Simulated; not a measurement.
TaRu:

```
CELL_PARAMETERS angstrom
3.18700 0.00000 0.00000
0.00000 3.18700 0.00000
0.00000 0.00000 3.18700
ATOMIC_POSITIONS crystal
Ta 0.50000 0.50000 0.50000
Ru 0.00000 0.00000 0.00000
```

Program: an electronic-structure code. Alike in all runs: potentials or basis built-in PAW; no spin polarisation; cell as given; k mesh 4 × 4 × 4; smearing fermi-dirac 0.05 eV; the mesh is coarse, so values aren't converged.

Order these runs on this cell by their pressure, lowest first.
A. level r2SCANh; cutoff (eV) 500
B. level HSEsol; cutoff (eV) 420; points for each segment of the path 4
C. level HF; cutoff (eV) 420

B (-15.6 GPa), A (-9.1 GPa), C (2.1 GPa).

Caveats: all runs use coarse meshes; the PAW data sets come from PBE, with cores solved anew for the run's functional, which leaves a small shift of forces and pressure; the thresholds are loose for stress; so large a pressure means that the cell lies far from this level's equilibrium, or that cutoff or potentials fall short (some runs).

Wall time of the runs with 2 atoms in the input: r2SCANh single point, 12 s; HSEsol band structure, 15 s; HF single point, 21 s. They ran on one NVIDIA H100 GPU, with 2 threads of AMD EPYC 7R13 (Zen 3). Each time covers all that its run computed. The hosts were shared, so the times are rough. The program was a development build.
